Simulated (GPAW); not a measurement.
Runs of GPAW 26.7.0 on ZrSeS. The structure is trigonal, space group P3m1 (No. 156). The conventional cell has a = 3.750 Å, b = 3.750 Å, c = 6.235 Å, α = 90.00°, β = 90.00°, γ = 120.00°. Zr (site symmetry 3m) is surrounded by 3 S at 2.57 Å and 3 Se at 2.70 Å. Se (site symmetry 3m) is surrounded by 3 Zr at 2.70 Å. Around S (site symmetry 3m) lie 3 Zr at 2.57 Å. The cell comes from a database or a generator and needn't be the stable form of this composition.

| task | level | potentials or basis | U | k mesh | cutoff (eV) | smearing | maxiter | band path | band points | convergence | response ecut | mesh quality | gap on the mesh (eV) | pressure (GPa) | largest force (eV/Å) |
| --- | --- | --- | --- | --- | --- | --- | --- | --- | --- | --- | --- | --- | --- | --- | --- |
| band structure | PBEsol+U | PAW data sets generated in the run's folder for this functional, pw | Zr d U = 2 eV | 7 × 7 × 4 | 600 | fermi-dirac 0.05 eV | 150 | GMKGALHA,LM,KH | 80 | - | - | not flagged | 0.95 | -1.0 | 0.02 |
| single point | LDA | the program's PAW data sets (release 1.2.1) made for this functional, pw | - | 7 × 7 × 4 | 450 | fermi-dirac 0.05 eV | 120 | - | - | default | - | not flagged | 0.63 | -5.1 | 0.38 |
| band structure | PBEsol+U | PAW data sets generated in the run's folder for this functional, pw | Zr d U = 6 eV | 7 × 7 × 4 | 600 | fermi-dirac 0.05 eV | 150 | GMKGALHA,LM,KH | 80 | - | - | not flagged | 1.59 | 2.6 | 0.48 |
| dielectric tensor | LDA | the program's PAW data sets (release 1.2.1) made for this functional, pw | - | 7 × 7 × 4 | 450 | fermi-dirac 0.001 eV | 150 | - | - | - | 80 eV | not flagged | 0.63 | - | - |
| band structure | PBEsol | PAW data sets generated in the run's folder for this functional, pw | - | 7 × 7 × 4 | 600 | fermi-dirac 0.05 eV | 150 | GMKGALHA,LM,KH | 80 | - | - | not flagged | 0.66 | -2.6 | (c) |
| band structure | PBEsol+U | PAW data sets generated in the run's folder for this functional, pw | Zr d U = 8 eV | 7 × 7 × 4 | 600 | fermi-dirac 0.05 eV | 150 | GMKGALHA,LM,KH | 80 | - | - | not flagged | 1.89 | (a) | 0.72 |
| band structure | PBEsol+U | PAW data sets generated in the run's folder for this functional, pw | Zr d U = 4 eV | 7 × 7 × 4 | 600 | fermi-dirac 0.05 eV | 150 | GMKGALHA,LM,KH | 80 | - | - | not flagged | 1.26 | 0.8 | 0.25 |
| band structure | PBEsol+U | PAW data sets generated in the run's folder for this functional, pw | Zr d U = 3 eV | 7 × 7 × 4 | 600 | fermi-dirac 0.05 eV | 150 | GMKGALHA,LM,KH | 80 | - | - | not flagged | 1.10 | -0.1 | (d) |
| band structure | PBEsol+U | PAW data sets generated in the run's folder for this functional, pw | Zr d U = 1 eV | 7 × 7 × 4 | 600 | fermi-dirac 0.05 eV | 150 | GMKGALHA,LM,KH | 80 | - | - | not flagged | 0.80 | -1.8 | (b) |

Alike in all rows: no spin polarisation; cell as given.

Problem. Fill in the values left out.

Solution. (a) 4.4; (b) 0.09; (c) 0.20; (d) 0.13.

Caveats: this functional lacks dispersion, which binds the layers, so the pressure and a relaxed spacing across them are unreliable (some runs); an odd mesh through Γ misses points on the zone boundary, where band edges often lie (some runs); the cutoff is short for stress and forces, so pressures can be off by a GPa or more (some runs); the long-wavelength limit can be off by several per cent where d states take part (some runs); the gap is small at this level, which inflates the dielectric constant (some runs).

A k mesh can miss the band edges, and the runs leave out spin-orbit coupling on Se, Zr.

Not every run made on this cell is shown here.

Run times: 9 timed runs behind this (inputs of 3 atoms) needed 20 s to 22 min of wall time each (median 2.1 min), on one thread of AMD EPYC 7R43 (Zen 3) or Arm Neoverse V1. Of these: LDA single point, 20 s; PBEsol band structure, 2 min; PBEsol+U band structure (6 runs), 2 to 2.2 min each. Each time covers all that its run computed. The hosts were shared with other jobs.
